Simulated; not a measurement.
# CuS, one structure, two calculations

Cell: a Materials Project structure (computed, not necessarily an observed phase), taken as it stands.

Space group Cmcm (No. 63); a = 3.7541, b = 6.5511, c = 16.2929 Å.

```csv
site,Wyckoff,site symmetry,x,y,z
Cu1,8f,m..,0.5000,0.8380,0.1066
Cu4,4c,m2m,0.5000,0.8640,0.7500
S7,8f,m..,0.5000,0.5042,0.0642
S8,4c,m2m,0.5000,0.8048,0.2500
```

One atom of each set is listed; the run and its k-mesh use a cell of 12 atoms with edges of 3.78, 3.78, 16.29 Å.

First run. Method: Kohn–Sham DFT, PBE, plane waves and PAW, scalar-relativistic, collinear spin, 420 eV cutoff, Γ-centred 9×9×2 k-points, Fermi–Dirac smearing 0.02 eV. Start moments as typed (μB): 1 on each Cu, none on the rest.

```csv
site,V_zz (10²¹ V/m²),η
Cu1,0.39,0.15
Cu4,4.43,0.07
S7,19.25,0.02
S8,1.16,0.25
```

Second run. The same atoms and settings, except that the mesh is 14×14×3 and the Fermi–Dirac smearing is 0.05 eV.

(1) What does the second run give?

## Answers

(1) 

| site | V_zz | η | change of V_zz |
| --- | --- | --- | --- |
| Cu1 | 0.42 | 0.05 | +0.03 |
| Cu4 | 4.48 | 0.08 | +0.05 |
| S7 | 19.25 | 0.02 | 0.00 |
| S8 | 1.15 | 0.31 | -0.01 |

The largest change of V_zz is on Cu4, from 4.43 to 4.48. In per cent, |V_zz| changes by +1 on Cu, 0 on S (all sites that start above 2).

The start moments die out, and the run ends without spin.

Of two timed runs behind this (inputs of 12 atoms), the shorter took 25 s of wall time and the longer 66 s, on 4 threads of Intel Xeon 6975P-C (Granite Rapids). Launch command: `dft run input.yaml --threads 4 --pin off --max-ram 10240MiB --backend cpu --events-out ev --progress --plain --runs-dir out`. The hosts were shared, and the program was a development build.
